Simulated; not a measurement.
## Relaxing GaPt3

All numbers below come from an electronic-structure code, DFT PBE, scalar-relativistic, plane waves, PAW. Cutoff 420 eV, Γ-centred k mesh, Gaussian smearing, no spin polarisation in the final step.

This is the end of a relaxation of cell and atoms.

```xyz
16
Lattice="5.5429 0.0000 0.0000 0.0000 5.5429 0.0000 0.0000 0.0000 7.9952" Properties=species:S:1:pos:R:3 pbc="T T T"
Ga    0.0000    2.7715    1.9133
Ga    2.7715    0.0000    1.9133
Ga    2.7715    0.0000    6.0819
Ga    0.0000    2.7715    6.0819
Pt    1.2601    4.0316    0.0000
Pt    1.5113    1.2601    0.0000
Pt    4.2828    1.5113    0.0000
Pt    4.0316    4.2828    0.0000
Pt    0.0000    0.0000    2.0270
Pt    2.7715    2.7715    5.9682
Pt    0.0000    0.0000    5.9682
Pt    2.7715    2.7715    2.0270
Pt    1.6990    4.4705    3.9976
Pt    1.0724    1.6990    3.9976
Pt    3.8439    1.0724    3.9976
Pt    4.4705    3.8439    3.9976
```

The zero of energy is the elements' standard structures at the same level; no fitted shifts are applied.

**Question.** What space group does it have?

**Answer.** P4/mbm (No. 127). Conventional cell: a = 5.543 Å, c = 7.995 Å. Around Ga lie 4 Pt at 2.58–2.61 Å, 6 Pt at 2.77–2.87 Å and 2 Pt at 3.18 Å; Pt on Wyckoff site g (4 atoms of the primitive cell) is coordinated by 2 Ga at 2.61 Å, 8 Pt at 2.78–2.83 Å and 2 Ga at 2.87 Å; Pt on Wyckoff site e (4 atoms of the primitive cell) is coordinated by 4 Ga at 2.77 Å and 8 Pt at 2.81–2.83 Å; Pt on Wyckoff site h (4 atoms of the primitive cell) is coordinated by 2 Ga at 2.58 Å, 8 Pt at 2.81–2.84 Å, 1 Pt at 3.03 Å and 2 Ga at 3.18 Å.

**Question.** How far does it lie from the elements in energy?

**Answer.** -0.44 eV/atom.

**Question.** Is it a metal?

**Answer.** Yes, bands cross the Fermi level on the 8×8×6 mesh.

The final run used a 8×8×6 mesh on its 16-atom cell and 0.10 eV smearing. The k mesh leaves about 4 meV/atom of noise in metals. Spin–orbit coupling is left out.

Cost: 3 runs of about 18 core-minutes in all, on Arm Neoverse V2 (shared hosts).